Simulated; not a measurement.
**AgI: the effect of Hubbard term**

Crystal: AgI.

```
CELL_PARAMETERS angstrom
0.00000 3.08450 3.08450
3.08450 0.00000 3.08450
3.08450 3.08450 0.00000
ATOMIC_POSITIONS crystal
I 0.50000 0.50000 0.50000
Ag 0.00000 0.00000 0.00000
```

Measurements of this composition are mostly on another form, of space group No. 229.

Alike in all runs:

```yaml
Program: an electronic-structure code
Task: density of states
Functional: PBEsol
Potentials_or_basis: all-electron LAPW, scalar-relativistic
Cutoff: 196 eV (chosen from the basis error)
Basis_error_allowed: 0.001 eV/atom
k_mesh: 8 × 8 × 8
Occupations: fermi-dirac, width 0.05 eV
Spin: no spin polarisation
```

**Question.** One run gave: gap on the mesh 0.63 eV; pressure -3.3 GPa. Which Hubbard term did it use?
A. Ag d U = 6 eV
B. Ag d U = 2 eV
C. Ag d U = 8 eV
D. none
E. Ag d U = 4 eV

**Answer.** D.

```csv
Hubbard term,gap on the mesh (eV),pressure (GPa)
none,0.63,-3.3
Ag d U = 2 eV,0.87,-3.0
Ag d U = 4 eV,1.04,-2.7
Ag d U = 6 eV,1.17,-2.5
Ag d U = 8 eV,1.28,-2.3
```

Caveats: spin-orbit coupling is left out, which moves the levels of the heavy elements; U is the effective U less J, on atomic orbitals that reach past the spheres (some runs).

A k mesh can miss the band edges.

A gap of «none» marks a metal or a gap under the smearing width.

Cost: 5 timed runs behind this (inputs of 2 atoms) needed 9.1 to 12 s of wall time each (median 12 s), on one thread of Arm Neoverse V1. Launch command: `dft run input.yaml --threads 1 --pin off --max-ram 3072MiB --backend cpu --events-out ev --progress --plain --runs-dir out`. The hosts were shared, so the times are rough. The program was a development build.
